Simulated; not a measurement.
# One structure type (Fm-3m), one member withheld

All numbers below come from an electronic-structure code, DFT, LDA, all-electron LAPW, scalar-relativistic.

All cells have space group Fm-3m and are held fixed (conventional cell and sites). Prototypes and MP cells are computed structures that needn't be known or stable phases of these compounds. Gaps are the smallest over the k mesh and a high-symmetry path; Bader charges come from PAW runs of the same cells. Open d or f shells run without spin or U come out metallic where the real compound may not be. Semilocal functionals give too small gaps and can close them; gaps under 0.4 eV may also close off the mesh.

No spin–orbit coupling, which matters for the heavy atoms here.

CaSe: a = 5.94 Å, b = 5.94 Å, c = 5.94 Å; Ca 4a (0.000 0.000 0.000), Se 4b (0.500 0.000 0.000); 9×9×9 mesh, smearing 0.03 eV, MP-relaxed cell mp-1415
SnSe: a = 6.02 Å, b = 6.02 Å, c = 6.02 Å; Sn 4a (0.000 0.000 0.000), Se 4b (0.500 0.000 0.000); 9×9×9 mesh, smearing 0.02 eV, COD 9008725, reported
YSe: a = 5.75 Å, b = 5.75 Å, c = 5.75 Å; Y 4a (0.000 0.000 0.000), Se 4b (0.500 0.000 0.000); 7×7×7 mesh, smearing 0.03 eV, COD 1527462, reported

```
compound  P (GPa)  gap (eV)   Bader charges (e)
    CaSe     -3.7      1.91  Ca +1.41, Se -1.41
     YSe     -4.6      none   Y +1.54, Se -1.54
```

(1) Predict the row of SnSe (no spin polarisation).

Answers

(1) P (GPa): -3.2, gap (eV): 0.18, Bader charges (e): Sn +0.81, Se -0.81.

Run times: 6 timed runs behind this (inputs of 2 atoms) took 13 to 27 s of wall time each (median 18 s), on one thread of various Arm Neoverse and Intel Xeon processors. Launch command of the longest: `dft run input.yaml --threads 1 --pin off --max-ram 2048MiB --backend cpu --events-out ev --progress --plain --runs-dir out`. The hosts were shared, so the times are rough. The program was a development build.
